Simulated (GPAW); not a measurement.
# HgTe (I-4m2) in GPAW: reference runs

How does HgTe come out in PBEsol? The cell is run as given and disturbed.

Program: GPAW 26.7.0. These are calculated values, not measurements. Logs are shortened: lines on timing, memory, paths and dates and some standing lists are left out, and cuts for length are marked. The log counts tension as positive stress, the text compression.

### Step 1. The structure

Symmetry: I-4m2, No. 119, tetragonal system. The conventional cell has a = 6.091 Å, b = 6.091 Å, c = 3.119 Å, α = 90.00°, β = 90.00°, γ = 90.00°. Hg (site symmetry -4m2) has 2 Hg at 3.12 Å and 4 Te at 3.14 Å as nearest neighbours. Around Te (site symmetry -4m2) lie 2 Te at 3.12 Å and 4 Hg at 3.14 Å.

Measurements of this composition are mostly on another form, of space group No. 216.

### Step 2. Single point, PBEsol

run.py reads:

```python
from ase import Atoms
from ase.dft.bandgap import bandgap
from ase.io import write
from ase.units import GPa
from gpaw import GPAW, PW, setup_paths

setup_paths.insert(0, '.')

atoms = Atoms(['Hg', 'Te'],
              cell=[[-3.045603, 3.045603, 1.55941],
                    [3.045603, -3.045603, 1.55941],
                    [3.045603, 3.045603, -1.55941]],
              scaled_positions=[[0.75, 0.25, 0.5],
                                [0.0, 0.0, 0.0]],
              pbc=True)

calc = GPAW(mode=PW(600),
            xc='PBEsol',
            kpts={'size': (10, 10, 10), 'gamma': True},
            occupations={'name': 'fermi-dirac', 'width': 0.05},
            nbands=18,
            convergence={'density': 1e-05, 'energy': 1e-05},
            maxiter=150,
            txt='gpaw.txt')
atoms.calc = calc
energy = atoms.get_potential_energy()
forces = atoms.get_forces()
stress = atoms.get_stress()
calc.write('gs.gpw')
write('result.traj', atoms)
print(f'Energy: {energy:.6f} eV')
print('Forces (eV/A):')
print(forces.round(4))
print('Stress (GPa):', (stress / GPa).round(3))
print('Fermi level:', round(calc.get_fermi_level(), 4), 'eV')
print(f'Gap: {bandgap(calc)[0]:.4f} eV, direct: {bandgap(calc, direct=True)[0]:.4f} eV')
```

Potentials or basis: PAW data sets generated in the run's folder for this functional, pw.

Started as:

```sh
gpaw-setup -f PBEsol Hg Te
OMP_NUM_THREADS=1 python run.py
```

gpaw.txt:

```text
__  _  _
 | _ |_)|_||  |
 |__||  | ||/\| - 26.7.0

Input parameters:
  mode=PW(ecut=600.0),
  convergence={'density': 1e-05, 'energy': 1e-05},
  kpts=MonkhorstPack(size=(10, 10, 10), gamma=True),
  maxiter=150,
  nbands=18,
  occupations=Occupations(name='fermi-dirac', width=0.05),
  xc=XC(name='PBEsol')

Diagonalizing LCAO Hamiltonian
Converting LCAO to pw mode

         Hg

       Te

Atoms  # Å, Bohr magnetons
|   | symbol |        x |        y |        z |    initial magnetic moments |
|---|--------|----------|----------|----------|-----------------------------|
| 0 |     Hg | 0.000000 | 3.045603 | 0.779705 | ( 0.0000,  0.0000,  0.0000) |
| 1 |     Te | 0.000000 | 0.000000 | 0.000000 | ( 0.0000,  0.0000,  0.0000) |

Unit cell  # Å
| periodic |         x |         y |         z |  lengths |     angles |
|----------|-----------|-----------|-----------|----------|------------|
|      yes | -3.045603 |  3.045603 |  1.559410 | 4.580737 |  96.655021 |
|      yes |  3.045603 | -3.045603 |  1.559410 | 4.580737 |  96.655021 |
|      yes |  3.045603 |  3.045603 | -1.559410 | 4.580737 | 140.194129 |

Number of symmetries: 8
Symmetry operations  # r_c * U_cc + t_c -> r_c
|   | kind |            matrix            |
|---|------|------------------------------|
| 0 |  σ   |  1, 1, 1,  0, 0,-1,  0,-1, 0 |
| 1 |  E   |  1, 0, 0,  0, 1, 0,  0, 0, 1 |
| 2 |  C2  |  0, 1, 0,  1, 0, 0, -1,-1,-1 |
| 3 |  S4  |  0, 0, 1, -1,-1,-1,  0, 1, 0 |
| 4 |  σ   |  0, 0,-1,  1, 1, 1, -1, 0, 0 |
| 5 |  C2  |  0,-1, 0, -1, 0, 0,  0, 0,-1 |
| 6 |  C2  | -1, 0, 0,  0,-1, 0,  1, 1, 1 |
| 7 |  S4  | -1,-1,-1,  0, 0, 1,  1, 0, 0 |

BZ-sampling:
  Number of BZ points: 1000
  Number of IBZ points: 102

  Monkhorst-Pack size: [10, 10, 10]
  Monkhorst-Pack shift: [0.05, 0.05, 0.05]

K-points  # in reciprocal-cell coordinates
|     |                                coordinates |     weight |
|-----|--------------------------------------------|------------|
|   0 | (  0.00000000,   0.00000000,   0.00000000) | 0.00100000 |
|   1 | (  0.10000000,  -0.10000000,   0.00000000) | 0.00400000 |
|   2 | (  0.10000000,  -0.10000000,   0.10000000) | 0.00400000 |
|   3 | (  0.10000000,   0.00000000,   0.00000000) | 0.00800000 |
|   4 | (  0.10000000,   0.10000000,  -0.10000000) | 0.00200000 |
|   5 | (  0.20000000,  -0.20000000,   0.00000000) | 0.00400000 |
|   6 | (  0.20000000,  -0.20000000,   0.10000000) | 0.00800000 |
|   7 | (  0.20000000,  -0.20000000,   0.20000000) | 0.00400000 |
|   8 | (  0.20000000,  -0.10000000,   0.00000000) | 0.01600000 |
|   9 | (  0.20000000,  -0.10000000,   0.10000000) | 0.00800000 |
| ... |                                            |            |
| 101 | (  0.50000000,   0.50000000,   0.50000000) | 0.00100000 |

Plane wave coefficients: 1946
Cutoff: 600.0 eV

Spin-components: 1 (collinear spins)
Bands:           18
Projectors:      11
Spin-degeneracy: 2
Datatype:        complex128

Parallelization:
  kpt:    1
  domain: 1
  band:   1

Density:
  Valence electrons: 24.0
  Components: 1
  Grid points: [27 27 27]
  Charge: 0.0  # |e|

Potential:
  Grid points: [27 27 27]

species:
  Hg:
    name:    Mercury
    Z:       80.0
    valence: 18
    core:    62
    charge:  0.0  # [|e|]
    compensation charges:
      type: gauss
      rc: 0.41  # [Å]
      lmax: 2
    cutoffs:
      filter: 2.17  # [Å]
      core: 2.06  # [Å]
    projectors
    | kind |    occ | energy [eV] | rcut [Å] |
    |------|--------|-------------|----------|
    |   6s |  2.000 |      -6.832 |    1.307 |
    |   5p |  6.000 |     -66.590 |    1.291 |
    |   6p |  0.000 |      -1.002 |    1.291 |
    |   5d | 10.000 |      -9.910 |    1.302 |
    |    s |        |      20.379 |    1.307 |
    |    d |        |      17.301 |    1.302 |

    Using partial waves for Hg as LCAO basis

  Te:
    name:    Tellurium
    Z:       52.0
    valence: 6
    core:    46
    charge:  0.0  # [|e|]
    compensation charges:
      type: gauss
      rc: 0.36  # [Å]
      lmax: 2
    cutoffs:
      filter: 2.09  # [Å]
      core: 3.17  # [Å]
    projectors
    | kind |    occ | energy [eV] | rcut [Å] |
    |------|--------|-------------|----------|
    |   5s |  2.000 |     -15.132 |    1.180 |
    |   5p |  4.000 |      -5.970 |    1.196 |
    |    s |        |      12.080 |    1.180 |
    |    p |        |      21.241 |    1.196 |
    |    d |        |       0.000 |    1.238 |

    Using partial waves for Te as LCAO basis

Reference energy: -717722.197136  # eV

eigensolver:
  PPCG
  Converge bands: occupied
  niter=2

density mixing:
  MSR1-Mixer
  Pratt-step length: 0.05
  Maximum mixing coefficient: 0.75
  Old densities: 10
  SVD Regularization: 0.005
  Good broyden scale: 1.0
  Trust region scale: 1.0
  Backstep threshold: 4.0
  History deletion threshold: 6.0
  Fourier metric: weight=20.0, sigma=0.015

occupation numbers:
  Fermi-Dirac:
    width: 0.0500  # eV

poisson solver:
  ecut: 4800.0  # eV

xc functional:
  name: PBEsol with 2 nearest neighbor stencil

convergence criteria:
- Maximum integral of absolute [dens]ity change: 1e-05 electrons / valence electron
- Maximum [total energy] change in last 3 cyles: 1e-05 eV / valence electron
- Maximum integral of absolute [eigenst]ate change: 4e-08 eV^2 / valence electron
maximum number of iterations: 150

SCF iterations
|iter     | |      energy | eigst |  dens |
|---------|-|-------------|-------|-------|
|iter:   1| |   -4.986586 | -0.20 |       |
|iter:   2| |   -4.948221 | -2.21 | -1.50 |
|iter:   3| |   -4.867046 | -2.32 | -1.54 |
|iter:   4| |   -4.878019 | -3.06 | -1.92 |
|iter:   5| |   -4.882775 | -3.14 | -2.28 |
|iter:   6| |   -4.882870 | -4.87 | -3.25 |
|iter:   7| |   -4.882934c| -5.00 | -3.71 |
|iter:   8| |   -4.882938c| -6.42 | -4.26 |
|iter:   9| |   -4.882940c| -6.64 | -4.70 |
|iter:  10| |   -4.882940c| -7.93c| -5.32c|

Converged in 10 steps
Energy contributions relative to reference atoms: (reference = -717722.197136)

Energy contributions:
  Kinetic:          18.145000
  Coulomb:         -14.536076
  Zero:             -2.055707
  External:          0.000000
  Xc:               -6.431437
  Entropy:          -0.009440
  Spinorbit:         0.000000
  ----------------------------
  Free energy:      -4.887660
  Extrapolated:     -4.882940

dipole moment: (-19.908693, -6.177360, -6.678292)  # |e|*Ang

Fermi level: 5.918
Eigenvalues  # (at kpt = [0.000, 0.000, 0.000])
| band index |      eig [eV] | occ [0-2] |
|------------|---------------|-----------|
|          0 |       -57.340 |     2.000 |
|        ... |               |           |
|          4 |        -1.630 |     2.000 |
|          5 |        -0.931 |     2.000 |
|          6 |        -0.853 |     2.000 |
|          7 |        -0.435 |     2.000 |
|          8 |        -0.435 |     2.000 |
|          9 |         2.513 |     2.000 |
|         10 |         3.488 |     2.000 |
|         11 |         3.488 |     2.000 |
|         12 |         9.419 |     0.000 |
|         13 |        10.490 |     0.000 |
|         14 |        12.766 |     0.000 |
|         15 |        12.766 |     0.000 |
|         16 |        15.211 |     0.000 |
|         17 |        16.156 |     0.000 |

No gap
No difference between direct/indirect transitions

Forces  # eV/Ang
|       x |       y |        z |
|---------|---------|----------|
| 0.00000 | 0.00000 | -0.00000 |  # Hg   0
| 0.00000 | 0.00000 |  0.00000 |  # Te   1

Stress tensor  # eV/Ang^3
|        x |         y |         z |
|----------|-----------|-----------|
| 0.030110 |  0.000000 |  0.000000 |
| 0.000000 |  0.030110 | -0.000000 |
| 0.000000 | -0.000000 |  0.003619 |

# Writing to gs.gpw (mode='')
```

Wall time 73 s (1 thread of Arm Neoverse V2, shared host); peak memory 0.25 GiB.

Results:

- Free energy: -4.8877 eV
- Pressure: -3.4 GPa
- Band gap on the k mesh: none (metal or under the smearing width)

Caveat: the program warned that so skewed a cell can give wrong results.

### Step 3. Single point, PBEsol (atoms moved at random, drawn with an rms of 0.05 Å)

Edit run.py of step 2 so:

```diff
@@ -12,4 +12,4 @@
                     [3.045603, 3.045603, -1.55941]],
-              scaled_positions=[[0.75, 0.25, 0.5],
-                                [0.0, 0.0, 0.0]],
+              scaled_positions=[[0.758644, 0.254325, 0.504302],
+                                [-0.004947, -0.003037, -0.001752]],
               pbc=True)
```

Potentials or basis: PAW data sets generated in the run's folder for this functional, pw.

Started as:

```sh
gpaw-setup -f PBEsol Hg Te
OMP_NUM_THREADS=1 python run.py
```

It took 5.4 min on 1 thread of Arm Neoverse V2, shared host; peak memory 0.64 GiB.

The run converged. Its results:

```
Free energy            : -4.8869 eV
Pressure               : -3.4 GPa
Largest force          : 0.038 eV/Å
Band gap on the k mesh : none (metal or under the smearing width)
```

Forces on the atoms (eV/Å):
```
Hg   0.001 -0.038 -0.003
Te  -0.001  0.038  0.003
```

Stress tensor (GPa, compression positive):
```
-4.86  0.00  0.00
 0.00 -4.75  0.00
 0.00  0.00 -0.56
```

Levels at points of the mesh, in eV from the Fermi level:
```csv
k point,band 8,band 9,band 10,band 11,band 12,band 13,band 14
"(0.00, 0.00, 0.00)",-6.36,-6.35,-3.41,-2.44,-2.42,3.50,4.56
"(0.00, 0.00, 0.50)",-6.33,-6.30,-6.14,-0.89,1.55,1.90,2.86
"(0.00, 0.50, 0.00)",-6.57,-6.32,-4.53,-1.90,-1.06,-0.10,3.18
"(0.00, 0.50, 0.50)",-6.57,-6.32,-4.55,-1.91,-1.14,-0.16,3.18
"(0.50, 0.00, 0.00)",-6.57,-6.27,-4.55,-1.88,-1.10,-0.18,3.23
"(0.50, 0.00, 0.50)",-6.57,-6.32,-4.53,-1.90,-1.06,-0.10,3.18
"(0.50, 0.50, 0.00)",-6.33,-6.30,-6.14,-0.89,1.55,1.90,2.86
"(0.50, 0.50, 0.50)",-6.32,-6.28,-4.43,-4.34,-4.23,3.16,7.37
```

Caveat: the program warned that so skewed a cell can give wrong results. The run has no spin-orbit coupling, so splittings on Hg, Te are missing.
